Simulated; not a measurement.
# AlAs: stress in a strained cell

AlAs is deformed so: zz strain of -1 %. What stress and forces result, by LAPW, PAW and all-electron datasets made for the crystal?

Method: DFT PBE, scalar-relativistic.

### Step 1. The starting structure

It takes space group F-43m (No. 216, cubic). Conventional cell: a = 5.661 Å, b = 5.661 Å, c = 5.661 Å, α = 90.00°, β = 90.00°, γ = 90.00°. Al (site symmetry -43m) is surrounded by 4 As at 2.45 Å. As (site symmetry -43m) is surrounded by 4 Al at 2.45 Å.

Coordinates:

```xyz
2
Lattice="0.0000 2.8304 2.8304 2.8304 0.0000 2.8304 2.8304 2.8304 0.0000" Properties=species:S:1:pos:R:3 pbc="T T T"
Al    0.0000    0.0000    0.0000
As    4.2456    4.2456    4.2456
```

Atoms are numbered in the order of the input: Al1, As2.

### Step 2. After the deformation

Space group F-43m before, I-4m2 after.

### Step 3. LAPW, all electrons

input.yaml reads:

```yaml
crystal:
  lattice:
    - [0.0, 2.8304, 2.802096]
    - [2.8304, 0.0, 2.802096]
    - [2.8304, 2.8304, 0.0]
  atoms:
    - { symbol: Al, position: [0.0, 0.0, 0.0] }
    - { symbol: As, position: [0.75, 0.75, 0.75] }
kpoints:
  mp_grid: { grid: [10, 10, 10] }
  band_path:
    path:
      - [0.0, 0.0, 0.0]
      - [0.0, 0.5, 0.5]
      - [0.25, 0.75, 0.5]
      - [0.0, 0.5, 0.0]
      - [0.0, 0.0, 0.0]
      - [0.5, 0.5, 0.0]
      - [0.3775380063, 0.6224619937, 0.0]
      - [-0.3775380063, 0.3775380063, 0.0]
      - [0.0, 0.0, 0.0]
    npoints: 5
scf:
  occupations: { method: fermi_dirac, width: 0.05 }
hamiltonian:
  xc: pbe
  pseudopotentials: { kind: all_electron, lapw: { basis_error: 0.0005 } }
output:
  forces: true
  stress: true
  eigenvalues: true
```

The run is started by

```console
dft run input.yaml --threads 1 --pin off --max-ram 3072MiB --backend cpu --events-out ev --progress --plain --runs-dir out
```

### Step 4. Frozen-core PAW

input.yaml reads:

```yaml
crystal:
  lattice:
    - [0.0, 2.8304, 2.802096]
    - [2.8304, 0.0, 2.802096]
    - [2.8304, 2.8304, 0.0]
  atoms:
    - { symbol: Al, position: [0.0, 0.0, 0.0] }
    - { symbol: As, position: [0.75, 0.75, 0.75] }
kpoints:
  mp_grid: { grid: [10, 10, 10] }
scf:
  occupations: { method: fermi_dirac, width: 0.05 }
hamiltonian:
  xc: pbe
  pseudopotentials: { kind: paw }
output:
  forces: true
  stress: true
  eigenvalues: true
  efg: { contact_densities: true }
```

### Step 5. Datasets made for this crystal

Changes to input.yaml since step 4:

```diff
@@ -14,3 +14,3 @@
   xc: pbe
-  pseudopotentials: { kind: paw }
+  pseudopotentials: { kind: all_electron, datasets: crystal }
 output:
```

(Steps that only read results are left out.)

**Question.** What will these runs give? Wanted: pressure; largest shear or deviatoric stress.

The runs gave:

| quantity | value |
| --- | --- |
| pressure | LAPW 3.36, PAW 3.39, crystal datasets 3.36 GPa |
| largest shear or deviatoric stress (LAPW) | 0.35 GPa |

What this shows: The largest part of the stress beyond the pressure is 0.35 GPa in size, in the zz component; the atoms are carried along and not relaxed. No run of the undeformed cell stands beside it, so the pressure holds what the given cell had before the change. PAW: stress within 0.02 GPa of LAPW. Crystal datasets: stress within 0.01 GPa of LAPW.

Timing: 3 timed runs behind this (inputs of 2 atoms) needed 5.2 to 28 s of wall time each, on one thread of Intel Xeon Platinum 8488C (Sapphire Rapids). The hosts were shared, so the times are rough. The program was a development build.
